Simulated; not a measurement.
# Bi$_{2}$Te$_{2}$S: levels along high-symmetry lines

```
Bi Te S
1.0
     2.15853    1.24623   10.00419
    -2.15853    1.24623   10.00419
     0.00000   -2.49245   10.00419
Bi Te S
2 2 1
Direct
  0.60800 0.60800 0.60800
  0.39200 0.39200 0.39200
  0.21200 0.21200 0.21200
  0.78800 0.78800 0.78800
  0.00000 0.00000 0.00000
```

Atoms are numbered in the order listed.

The cell is COD entry 1011150, as deposited and not checked against the literature; nothing was relaxed. It is an old determination, and later ones may differ.

No spin–orbit coupling, which matters for the heavy atoms here.

Theory: DFT, PBE, all-electron LAPW, scalar-relativistic.

Numerical set-up: a Γ-centred 7×7×7 k mesh, Fermi–Dirac smearing of 0.03 eV, basis error target 1 meV/atom, no spin polarisation.

Points in fractions of the reciprocal vectors of this cell: Γ (0, 0, 0), T (0.5, 0.5, 0.5), H2 (0.823, 0.177, 0.5), H0 (0.5, -0.177, 0.177), L (0.5, 0, 0), S0 (0.339, -0.339, 0), S2 (0.661, 0, 0.339), F (0.5, 0, 0.5). The path joins them by straight lines in the order Γ–T–H2–H0–L–Γ–S0–S2–F; legs that retrace an earlier one aren't tabulated. Energies are in eV from the top of the valence band.

Task: Is there a gap, and where are the band edges?

Result: 0.23 eV, direct at Γ (so small a gap may close at points that the mesh and path miss).

Task: List the levels between -8 and 6 eV at the symmetry points.

Result: 
Γ: -2.42, -2.31 (×2), -2.00, -1.20 (×2), -0.66 (×2), 0.00, 0.23, 0.95 (×2), 2.19, 2.41 (×2), 5.57, 5.83
T: -2.73, -2.31 (×2), -1.47, -1.02 (×2), -0.93 (×2), -0.80, 1.10, 1.34 (×2), 1.86, 2.03 (×2), 5.16
H2: -4.44, -4.26, -4.25, -3.56, -3.16, -2.27, -1.98, -1.04, -0.82, 1.18, 1.79, 2.76, 2.77, 3.68, 3.74
H0: -4.44, -4.26, -4.25, -3.56, -3.16, -2.27, -1.98, -1.04, -0.82, 1.18, 1.79, 2.76, 2.77, 3.68, 3.74
L: -5.14, -3.36, -3.29, -3.12, -2.97, -2.37, -2.34, -0.94, -0.56, 0.71, 1.36, 2.86, 2.87, 3.04, 3.51, 3.90, 4.98
S0: -4.46, -4.33, -4.20, -3.58, -2.84, -2.71, -1.62, -1.36, -0.75, 1.18, 2.14, 2.21, 3.31, 3.35, 3.78
S2: -4.46, -4.33, -4.20, -3.58, -2.84, -2.71, -1.62, -1.36, -0.75, 1.18, 2.14, 2.21, 3.31, 3.35, 3.78
F: -4.82, -4.04, -3.72, -3.43, -1.94, -1.86 (×2), -1.61, -1.00, 1.08, 1.88, 2.22, 2.54, 2.76, 3.44, 4.25

Kohn–Sham gaps of semilocal functionals usually fall short of measured ones.

Run time: the run behind this (5 atoms in its input) took 55 s (wall time) on 2 threads (processor not recorded). The program was a development build.
